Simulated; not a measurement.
Here is a calculation.

Contents of input.yaml:

```yaml
crystal:
  lattice:
    - [3.2671707815, 0.0, 0.0]
    - [-1.6335853908, 2.8294528953, 0.0]
    - [0.0, 0.0, 3.21706211]
  atoms:
    - { symbol: Ti, position: [0.664689, 0.322285, -0.000264] }
    - { symbol: S, position: [-0.003087, -0.007512, 0.49199] }
kpoints:
  mp_grid: { grid: [9, 9, 8] }
scf:
  occupations: { method: fermi_dirac, width: 0.05 }
hamiltonian:
  xc: pbe
  pseudopotentials: { kind: all_electron, lapw: { basis_error: 0.001 } }
output:
  forces: true
  stress: true
  eigenvalues: true
  populations: true
```

Potentials or basis: all-electron LAPW, scalar-relativistic.

Command:

```console
$ dft run input.yaml --threads 1 --pin off --max-ram 2560MiB --backend cpu --events-out ev --progress --plain --runs-dir out
```

Task: What does it give for the pressure?

Result: 0.3 GPa.

Task: Predict the largest force.

Result: 0.222 eV/Å.

Forces in eV/Å, atoms in the order of the input:
```
Ti  -0.092  0.097 -0.177
S    0.092 -0.097  0.177
```

Run time: a run of the PBE single point behind this (2 atoms in its input) took 37 s of wall time on one thread of Intel Xeon 6975P-C (Granite Rapids), with a peak memory of 0.6 GiB. The host was shared with other jobs. The program was a development build.
